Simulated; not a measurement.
Debugging a single point of GdZn (distorted cell) (unnamed code through its Python package).

`scf_gdzn.py`
```python
# -*- coding: utf-8 -*-
import dft as az
import matplotlib.pyplot as plt
import numpy as np
from pymatgen.core import Lattice, Structure
from pymatgen.io.ase import AseAtomsAdaptor

pmg_structure = Structure(
    Lattice([(3.61721, 0.00547, 0.00481), (0.00547, 3.53903, 0.07599), (0.00481, 0.07599, 3.60794)]),
    ["Gd", "Zn"],
    [
        (0.97398, 0.03001, 0.98311),
        (0.50434, 0.4634, 0.47549),
    ],
)
xtal = az.Crystal.from_ase(AseAtomsAdaptor.get_atoms(pmg_structure)).moments(Gd=9.1)

calculation = (
    xtal.calculation()
    .kpoints(0, 4, 4)
    .basis(17 * az.Ha)
    .occupations(az.OccupationsMethod.COLD, width=0.1)
    .pseudopotentials("paw")
    .spin(az.SpinTreatment.COLLINEAR)
    .functional("pbe")
    .compute(band_table=True, density_of_states={"energy_step": 0.05, "projected": True})
)
def show(event):
    row = event["data"]
    if event["event"] == "scf_iter" and row.get("harris_foulkes_ev") is not None:
        print(f"  iteration {row['iter']:3d}  Harris-Foulkes {row['harris_foulkes_ev']:.5f} eV  residual {row['dr2_ev']:.2e}")


res = calculation.session().plan().execute(on_event=show)
rep = res.report

print(f"free energy      {rep['free_energy_ev']:.5f} eV")
print(f"per atom         {rep['free_energy_ev'] / len(res.lattice.sites):.5f} eV")
print(f"SCF iterations   {rep['n_iterations']}  (converged: {rep['converged']})")

edges = rep.get("band_edges_ev")
if edges:
    print(f"band edges on the mesh: {edges[0]:.3f} and {edges[1]:.3f} eV, gap {edges[1] - edges[0]:.3f} eV")
else:
    print("no band edges reported (a metal, or a gap too narrow for this smearing); Fermi level", round(rep["fermi_energy_ev"], 3), "eV")

dos = res.density_of_states()
energy = np.asarray(dos.energies_ev) - dos.fermi_ev
projected = res.projected_density_of_states()
fig, ax = plt.subplots(figsize=(5, 3.4))
for name in sorted({site.species for site in projected.sites}):
    curve = sum(np.sum(part.g_bin_mean_per_ev, axis=0) for site in projected.sites if site.species == name for shell in site.shells for part in shell.curves)
    ax.plot(energy, curve, label=name)
    window = (energy > -4) & (energy <= 0)
    print(f"{name}: {curve[window].sum() * (energy[1] - energy[0]):.3f} projected states in the 4 eV under E_F")
ax.set(xlim=(-8, 6), xlabel="E - E_F (eV)", ylabel="states/eV")
ax.legend()
fig.savefig("pdos.png", dpi=100)
```

```console
$ python scf_gdzn.py
Traceback (most recent call last):
  File "scf_gdzn.py", line 34, in <module>
    res = calculation.session().plan().execute(on_event=show)
          ~~~~~~~~~~~~~~~~~~~^^
  ...
dft.RefusalError: invalid value for `kpoints.mp_grid.grid`: each dimension must be in 1..=255
$ echo $?
1
```
(Library frames cut from the traceback.)

Why does it end like this?

The fault: a mesh division is zero. The correction:

```diff
--- before
+++ after
@@ -19,3 +19,3 @@
     xtal.calculation()
-    .kpoints(0, 4, 4)
+    .kpoints(5, 5, 5, center="gamma")
     .basis(17 * az.Ha)
```

After the fix:

```console
$ python scf_gdzn.py
DeckWarning: where an SCF of this run starts from atoms to list the orders of its open shells, Gd (site 0, from 0) starts with 6.64 μB on its 4f shell and 0.64 μB on its 5d shell, in the place of the [...]
  iteration   1  Harris-Foulkes -12651.86029 eV  residual 9.79e-01
  iteration   2  Harris-Foulkes -12651.74001 eV  residual 2.76e-01
  iteration   3  Harris-Foulkes -12651.78647 eV  residual 1.37e-01
  iteration   4  Harris-Foulkes -12651.83646 eV  residual 2.27e-02
  iteration   5  Harris-Foulkes -12651.84720 eV  residual 1.38e-03
  iteration   6  Harris-Foulkes -12651.84636 eV  residual 3.24e-04
  iteration   7  Harris-Foulkes -12651.84648 eV  residual 7.11e-05
  iteration   8  Harris-Foulkes -12651.84126 eV  residual 6.89e-05
  iteration   9  Harris-Foulkes -12651.84133 eV  residual 1.33e-04
  iteration  10  Harris-Foulkes -12651.84128 eV  residual 5.29e-06
  iteration  11  Harris-Foulkes -12651.84128 eV  residual 1.64e-06
  iteration  12  Harris-Foulkes -12651.84128 eV  residual 2.24e-07
  iteration  13  Harris-Foulkes -12651.84128 eV  residual 2.41e-08
free energy      -12651.84128 eV
per atom         -6325.92064 eV
SCF iterations   13  (converged: True)
no band edges reported (a metal, or a gap too narrow for this smearing); Fermi level 12.337 eV
Gd: 3.090 projected states in the 4 eV under E_F
Zn: 0.379 projected states in the 4 eV under E_F
```
(Warnings from the package without file and line, shortened.)

Caveats:
- Total energies depend on the potentials; only differences at equal settings carry meaning.
- Open f shells: without a Hubbard U, without spin-orbit coupling; the state reached hangs on the start and needn't be the lowest.
- For a metal this k-point mesh is coarse: on a finer one energies can move by several to tens of meV an atom and pressures by half a GPa or more, differences at one mesh by less.
- Only differences from the Fermi energy are physical; the zero of the scale is a convention.
- Projections exist only for the shells that the potentials hold, some of them semicore, and samples at single energies can miss narrow peaks.
- The cell is a database structure, distorted on purpose.
- Gaps and levels are Kohn-Sham values on a finite set of k-points, without spin-orbit coupling.
- The computed bands are complete only to about 4.9 eV above the Fermi level; beyond that the density of states is undercounted.
- Run time: 32 s on 1 thread of Arm Neoverse V1, on a shared host, peak memory 0.62 GiB.

(A comment or docstring line of the script was reworded after the run, the code is as it ran; lines on the test bed's own set-up are left out of the output.)
